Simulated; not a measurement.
# PIr2: response to a stretch of c alone

One table from this session's results is given with a row withheld; the runs are named, their logs left out.

Method: DFT PBE, scalar-relativistic, plane waves, PAW.

3 further runs of the same task are left out: 3 set aside as unsound or not needed.

**Starting point**

Symmetry: Fm-3m, No. 225, cubic system. Conventional cell: a = 5.586 Å, b = 5.586 Å, c = 5.586 Å, α = 90.00°, β = 90.00°, γ = 90.00°. P (site symmetry m-3m) is surrounded by 8 Ir at 2.42 Å. Ir (site symmetry -43m) has 4 P at 2.42 Å as nearest neighbours.

Coordinates:

```
P Ir
1.0
     2.79296    2.79296    0.00000
    -2.79296    2.79296    0.00000
     0.00000    0.00000    5.58591
P Ir
2 4
Direct
  0.00000 0.00000 0.00000
  0.50000 0.50000 0.50000
  0.00000 0.50000 0.75000
  0.50000 0.00000 0.75000
  0.50000 0.00000 0.25000
  0.00000 0.50000 0.25000
```

The first run:

The input, input.yaml:

```yaml
crystal:
  lattice:
    - [2.7929574773, 2.7929574773, 0.0]
    - [-2.7929574773, 2.7929574773, 0.0]
    - [0.0, 0.0, 5.5859149547]
  atoms:
    - { symbol: P, position: [0.0, 0.0, 0.0] }
    - { symbol: P, position: [0.5, 0.5, 0.5] }
    - { symbol: Ir, position: [0.0, 0.5, 0.75] }
    - { symbol: Ir, position: [0.5, 0.0, 0.75] }
    - { symbol: Ir, position: [0.5, 0.0, 0.25] }
    - { symbol: Ir, position: [0.0, 0.5, 0.25] }
basis:
  ecutwfc: 420
kpoints:
  mp_grid: { grid: [10, 10, 6] }
hamiltonian:
  xc: pbe
scf:
  occupations: { method: gaussian, width: 0.1 }
output:
  forces: true
  stress: true
  eigenvalues: true
```

Run with:

```bash
$ dft run input.yaml --threads 1 --pin off --max-ram 1331MiB --backend cpu --events-out ev --progress --plain --runs-dir out
```

Steps of the session up to this table: Zero strain; At -1.5 %; The cell strained by +1.5 %; Strain -3.0 %; The cell strained by +3.0 %; At -4.5 %; At +4.5 %.

One table of the session follows, with a row left open; its other results are not shown here.

Lengths are those of the vectors of the cell that was run; stresses in GPa:

```
strain (%)  ΔE (meV/atom)  c (Å)
      -4.5           59.1  5.335
      -3.0           24.5  5.418
      -1.5              ?      ?
      +0.0            0.0  5.586
      +1.5            6.1  5.670
      +3.0           22.1  5.753
      +4.5           46.7  5.837
```

**Question.** Estimate the row for strain (%) = -1.5.

Worked estimate for «ΔE (meV/atom)». A straight line through the neighbours (-3.0, 24.5) and (0.0, 0.0) gives 24.5 + (0.0 − 24.5) × (-1.5 + 3.0) / (0.0 + 3.0) = 12.2; a parabola fitted to 4 rows on both sides gives 5.5.

**Answer.** ΔE (meV/atom): 5.5; c (Å): 5.502. In «ΔE (meV/atom)» the line misses by +6.7 and the parabola by 0.0.

ΔE is over the unstrained cell. Stress in GPa, positive in compression, on the Cartesian axes of the input. 

Run times: 7 of the runs behind this (PBE single point; inputs of 6 atoms) needed 14 to 24 s of wall time each (median 17 s), on one thread (processor not recorded). The program was a development build.
